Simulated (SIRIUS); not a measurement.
TiSe2 under changes of volume

One of the cells (21.671 Å³/atom); the others are scaled copies at fixed shape and fractional positions:

```xyz
3
Lattice="3.5360 0.0000 0.0000 -1.7680 3.0623 0.0000 0.0000 0.0000 6.0040" Properties=species:S:1:pos:R:3 pbc="T T T"
Se    1.7680    1.0208    4.4718
Se    0.0000    2.0415    1.5322
Ti    0.0000    0.0000    0.0000
```

* Program: SIRIUS 7.12.0
* Functional: PBEsol
* Potentials or basis: PseudoDojo 0.4.1 PBEsol standard (scalar relativistic)
* Cutoff: 1177 eV
* Density cutoff: 4707 eV
* k mesh: 9 × 9 × 5
* Occupations: fermi-dirac, width 0.05 eV
* Spin: no spin polarisation

| volume (Å³/atom) | energy over the lowest point (meV/atom) | pressure (GPa) | largest force (eV/Å) |
| --- | --- | --- | --- |
| 20.371 | ? | ? | ? |
| 20.804 | 0.57 | 1.1 | 0.325 |
| 21.237 | 0.00 | -0.7 | 0.107 |
| 21.671 | 4.17 | -2.3 | 0.097 |
| 22.104 | 12.59 | -3.8 | 0.287 |
| 22.538 | 24.83 | -5.2 | 0.464 |
| 22.971 | 40.51 | -6.4 | 0.629 |

Question: What does the run at 20.371 Å³/atom give?

Answer: Energy over the lowest point 6.39 meV/atom; pressure 3.2 GPa; largest force 0.560 eV/Å.

Worked out: A Birch-Murnaghan fit of order 3 (a polynomial in V^(-2/3)) to the other rows has its minimum at 21.07 Å³/atom with B0 = V·E''(V) = 89 GPa and B' = 4.2 at fixed shape and positions, which overstates the stiffness. It gives 6.39 meV/atom at 20.371 Å³/atom, against the run's 6.39, and -dE/dV = 3.2 GPa, against 3.2.

Energies are extrapolated to zero smearing.

Caveats: this functional lacks dispersion, which binds the layers, so the pressure and a relaxed spacing across them are unreliable.

Timing: 7 timed runs behind this (PBEsol single point; inputs of 3 atoms) needed 42 to 56 s of wall time each (median 48 s), on 4 threads of Intel Xeon 6975P-C (Granite Rapids). The hosts were shared with other jobs.
